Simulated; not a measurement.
# Clamped-ion strain scan in LiNbO$_{3}$

Theory: DFT r2SCAN, scalar-relativistic, plane waves, PAW. Cutoff 500 eV, Γ-centred 6×6×6 k-points, Gaussian smearing of 0.05 eV. No spin polarisation. Energies are free energies at this smearing, counted from the undisturbed cell; pressure is positive in compression.

The undisturbed cell (relaxed at this level; this form isn't the usual structure):

```
Li Nb O
1.0
     2.60451    1.50371    4.73865
    -2.60451    1.50371    4.73865
     0.00000   -3.00742    4.73865
Li Nb O
2 2 6
Direct
  0.35668 0.35668 0.35668
  0.64332 0.64332 0.64332
  0.14378 0.14378 0.14378
  0.85622 0.85622 0.85622
  0.56169 0.95604 0.21559
  0.21559 0.56169 0.95604
  0.95604 0.21559 0.56169
  0.43831 0.04396 0.78441
  0.78441 0.43831 0.04396
  0.04396 0.78441 0.43831
```

The cell is strained by ε times the Voigt pattern (0, 0, 0, 0, 1, 0) (xx, yy, zz, yz, xz, xy; engineering shear) with fractional coordinates fixed.

```tsv
ε	ΔE (meV/atom)
-0.0400	5.7
-0.0200	1.4
0.0000	0.0
0.0100	0.3
0.0300	3.1
0.0400	5.5
```

Q: Predict the gap on the mesh (eV) at each point.

A:
```tsv
ε	gap on the mesh (eV)
-0.0400	4.30
-0.0200	4.37
0.0000	4.43
0.0100	4.41
0.0300	4.36
0.0400	4.33
```

Cost: 6 runs of about 4.6 core-minutes in all, on AMD EPYC 7R43 (Zen 3) (shared hosts).